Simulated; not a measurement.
# Convergence test, Ta₂Si

The calculation used DFT PBE, scalar-relativistic, plane waves, PAW.

```
Ta Si
1.0
    -3.13522    3.04903    2.53351
     3.09348   -3.04354    2.47573
     3.13037    3.03869   -2.52679
Ta Si
4 2
Cartesian
  2.0383 1.1285 2.3380
  -1.0092 1.9484 2.5614
  0.9283 2.1996 0.0894
  4.2210 0.9878 0.0325
  -0.0742 -0.0036 1.3559
  -0.0004 -0.0408 3.9049
```

- plane-wave cutoff: 420 eV
- occupation rule: Gaussian smearing, 0.1 eV
- spin treatment: unpolarised

The atoms are held and the k-point mesh is swept. Energies are extrapolated to zero smearing and count from the reference run, 8×8×8. The cell was strained and its atoms displaced at random, so that forces don't vanish. The meshes are Γ-centred. Spin–orbit coupling is left out. Pressure is positive in compression.

Times are rough; the reference took 62 s on 1 thread of Intel(R) Xeon(R) Processor @ 2.70GHz, on a shared host, peak memory 0.84 GiB.

Tried: 1×1×1, 2×2×2, 4×4×2, 4×4×4, 6×6×6, 8×8×8. From which k-point mesh on does the energy per atom stay within 100, 10 and 1 meV of the reference?

2×2×2 for 100 meV, 2×2×2 for 10 meV, 6×6×6 for 1 meV. The reference itself isn't shown to be converged. At 2×2×2, where the energy is within 10 meV, force components still miss by up to 0.297 eV/Å, where the largest force is 4.195 eV/Å.

| mesh | ΔE (meV/atom) | P (GPa) | largest change of a force component (eV/Å) | irreducible points | wall time (s) |
| --- | --- | --- | --- | --- | --- |
| 1×1×1 | 655 | 17.67 | 2.362 | 1 | 1.2 |
| 2×2×2 | 8.45 | 12.07 | 0.297 | 8 | 2.7 |
| 4×4×2 | 1.43 | 11.21 | 0.165 | 20 | 5.5 |
| 4×4×4 | -3.22 | 10.92 | 0.082 | 36 | 8.6 |
| 6×6×6 | -0.33 | 10.85 | 0.063 | 112 | 28 |
| 8×8×8 | 0.00 | 10.83 | 0.000 | 260 | 62 |